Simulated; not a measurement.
TePt:

```
CELL_PARAMETERS angstrom
1.98157 1.14406 6.66103
-1.98157 1.14406 6.66103
0.00000 -2.28812 6.66103
ATOMIC_POSITIONS crystal
Pt 0.12967 0.12967 0.12967
Pt 0.87033 0.87033 0.87033
Te 0.40200 0.40200 0.40200
Te 0.59800 0.59800 0.59800
```

Program: an electronic-structure code. Alike in all runs: task band structure; potentials or basis built-in PAW; cell as given; cutoff (eV) 420; smearing fermi-dirac 0.05 eV.

Question: Order these runs on this cell by their pressure, lowest first.
A. level PBE; spin off; k mesh 8 × 8 × 8
B. level LDA; spin SOC, no magnetisation; k mesh 6 × 6 × 6
C. level PBEsol; spin off; k mesh 8 × 8 × 8

Answer: B (-2.9 GPa), C (-0.3 GPa), A (5.0 GPa).

Caveats: the PAW data sets come from PBE, with cores solved anew for the run's functional, which leaves a small shift of forces and pressure (some runs).

Run times: 3 timed runs behind this (inputs of 4 atoms) took 8.4 to 98 s of wall time each, on 2 threads of Intel Xeon Platinum 8259CL (Skylake/Cascade Lake) or Intel Xeon Platinum 8488C (Sapphire Rapids). The hosts were shared with other jobs. The program was a development build.
